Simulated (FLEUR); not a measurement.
## CdTe under changes of volume

One of the cells (35.334 Å³/atom); the others are scaled copies at fixed shape and fractional positions:

```xyz
4
Lattice="4.6333 0.0000 0.0000 -2.3166 4.0125 0.0000 0.0000 0.0000 7.6024" Properties=species:S:1:pos:R:3 pbc="T T T"
Te    2.3166    1.3375    6.6494
Te    0.0000    2.6750    2.8481
Cd    2.3166    1.3375    3.8040
Cd    0.0000    2.6750    0.0028
```

Measurements of this composition are mostly on another form, of space group No. 216.

| Quantity | Value |
| --- | --- |
| Program | FLEUR MaX-R8.1 (later development tree) |
| Functional | PBEsol |
| Potentials or basis | all-electron |
| Basis | FLAPW |
| Kmax | 4.3 1/bohr |
| k mesh | 7 × 7 × 4 |
| Occupations | fermi-dirac, width 0.05 eV |
| Spin | no spin polarisation |

| volume (Å³/atom) | energy over the lowest point (meV/atom) | gap on the mesh (eV) |
| --- | --- | --- |
| 33.214 | 3.50 | 0.77 |
| 33.921 | 0.00 | 0.71 |
| 34.628 | 0.48 | 0.65 |
| 35.334 | 4.37 | 0.58 |
| 36.041 | 11.40 | 0.53 |
| 36.748 | 21.13 | 0.47 |
| 37.454 | ? | ? |

Question: What does the run at 37.454 Å³/atom give?

Answer: Energy over the lowest point 33.37 meV/atom; gap on the mesh 0.41 eV.

Worked out: A Birch-Murnaghan fit of order 3 (a polynomial in V^(-2/3)) to the other rows has its minimum at 34.19 Å³/atom with B0 = V·E''(V) = 41 GPa and B' = 4.9 at fixed shape and positions, which overstates the stiffness. It gives 33.26 meV/atom at 37.454 Å³/atom, against the run's 33.37. A straight line through the other rows of the gap, of slope -2.98 eV per unit of ln V (its deformation potential), extrapolates to 0.41 eV, against the run's 0.41.

Energies are extrapolated to zero smearing.

Caveats: spin-orbit coupling is left out, which moves the levels of the heavy elements.

Cost: 7 timed runs behind this (PBEsol equation of state; inputs of 4 atoms) took 4.4 to 6.1 min of wall time each (median 5 min), on 4 MPI ranks of Intel Xeon Platinum 8175M (Skylake/Cascade Lake). Launch command: `inpgen -f crystal.txt -profile fastHighL; mpirun -n 4 fleur_MPI -pe_per_kpt 1`. The hosts were shared, so the times are rough.
